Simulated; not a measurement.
Input and command of a calculation (plane waves; scalar-relativistic PAW potentials unless the input names others):

```yaml
crystal:
  lattice:
    - [-1.4216756335, 1.4216756335, 1.3387864413]
    - [1.4216756335, -1.4216756335, 1.3387864413]
    - [1.4216756335, 1.4216756335, -1.3387864413]
  atoms:
    - { symbol: Cu, position: [0.0, 0.0, 0.0] }
basis:
  ecutwfc: 420
kpoints:
  mp_grid: { grid: [24, 24, 24], kspacing: 0.3 }
hamiltonian:
  xc: lda
scf:
  occupations: { method: fermi_dirac, width: 0.15 }
  max_iter: 50
output:
  forces: true
  eigenvalues: true
  stress: true
relax:
  adjacent_minimum: "off"
  f_tol: 0.001
  max_steps: 60
  cell: { stress_tol: 0.02, p_target: 6.0 }
```

```bash
dft run input.yaml --threads 1 --pin off --max-ram 3072MiB --backend cpu --events-out ev --progress --plain --runs-dir out
```

Task: What is wrong with this input?

Result: The program refuses it, because of a mesh typed together with a spacing (kpoints.mp_grid.kspacing: not typed → 0.3). Without that key it is accepted.

Abridged log:
```
Error: invalid value for `kpoints.mp_grid.kspacing`: mutually exclusive with `grid` — set one or the other
```